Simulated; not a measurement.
MoN2:

```
Mo N
1.0
     5.36471   -1.86900    0.00000
     5.36471    1.86900    0.00000
    -1.58576    0.00000    3.87321
Mo N
2 4
Cartesian
  6.1302 0.0000 1.1923
  3.0134 0.0000 2.6809
  4.9368 0.0000 3.2725
  4.2068 0.0000 0.6007
  8.0594 0.0000 2.1556
  1.0842 0.0000 1.7177
```

The cell comes from a database or a generator and needn't be the stable form of this composition.

```yaml
Program: an electronic-structure code
Task: relaxation of cell and atoms
Functional: PBEsol
Potentials_or_basis: built-in PAW
Cutoff: "420 eV (not typed: the program's choice for these potentials)"
k_mesh: 8 × 8 × 7
Occupations: fermi-dirac, width 0.05 eV
Spin: no spin polarisation
```

At the start: volume 12.95 Å³/atom.

Question: Where does the relaxation end?

Answer: It ends after 27 steps and the volume is 11.55 Å³/atom (-10.8 %); space group C2/m (No. 12, to 0.05 Å).

The path:
| step | energy change (eV) | largest force (eV/Å) | volume (Å³) |
| --- | --- | --- | --- |
| 1 | 0.0000 | 0.5515 | 77.67 |
| 2 | -0.1281 | 0.4382 | 73.53 |
| 3 | -0.1391 | 0.2855 | 73.51 |
| 4 | -0.1524 | 0.2374 | 73.65 |
| 5 | -0.1736 | 0.1438 | 73.51 |
| 6 | -0.1804 | 0.1004 | 73.83 |
| 7 | -0.1826 | 0.0187 | 73.57 |
| 8 | -0.1834 | 0.0589 | 73.68 |
| 9 | -0.1866 | 0.1106 | 73.72 |
| 10 | -0.1945 | 0.1774 | 73.62 |
| 11 | -0.2021 | 0.4031 | 72.77 |
| 12 | -0.2259 | 0.3443 | 72.15 |
| 13 | -0.2499 | 0.2056 | 71.35 |
| 14 | -0.2606 | 0.4795 | 70.70 |
| 15 | -0.2776 | 0.4353 | 70.35 |
| 16 | -0.3143 | 0.1673 | 69.98 |
| 17 | -0.3225 | 0.2358 | 69.07 |
| 18 | -0.3272 | 0.1020 | 69.61 |
| 19 | -0.3297 | 0.0078 | 69.46 |
| 20 | -0.3297 | 0.0025 | 69.46 |
| 21 | -0.3449 | 0.0049 | 69.46 |
| 22 | -0.3486 | 0.0346 | 69.22 |
| 23 | -0.3484 | 0.0198 | 69.31 |
| 24 | -0.3484 | 0.0035 | 69.33 |
| 25 | -0.3481 | 0.0035 | 69.33 |
| 26 | -0.3482 | 0.0018 | 69.32 |
| 27 | -0.3482 | 0.0018 | 69.32 |

Final structure:
```yaml
crystal:
  lattice:
    - [5.35336, -1.75268, 0.67665]
    - [5.35336, 1.75268, 0.67665]
    - [-1.09388, 0.00000, 3.55550]
  atoms:
    - { symbol: Mo, position: [0.62646, 0.62646, 0.31313] }
    - { symbol: Mo, position: [0.37354, 0.37354, 0.68687] }
    - { symbol: N, position: [0.55993, 0.55993, 0.77691] }
    - { symbol: N, position: [0.44007, 0.44007, 0.22309] }
    - { symbol: N, position: [0.80424, 0.80424, 0.71074] }
    - { symbol: N, position: [0.19576, 0.19576, 0.28926] }
```

Caveat: the plane-wave basis is chosen anew once the cell has moved, so the energies of steps on either side of that aren't comparable; the pressure holds a Pulay correction of +0.5 GPa for the finite cutoff; the PAW data sets come from PBE, with cores solved anew for the run's functional, which leaves a small shift of forces and pressure.

A run of the PBEsol cell relaxation behind this (6 atoms in its input) took 9.2 min of wall time on one thread of Intel Xeon at 2.3 GHz, with a peak memory of 0.59 GiB. Launch command: `dft run input.yaml --threads 1 --pin off --max-ram 3584MiB --backend cpu --events-out ev --progress --plain --runs-dir out`. The host was shared with other jobs. The program was a development build.
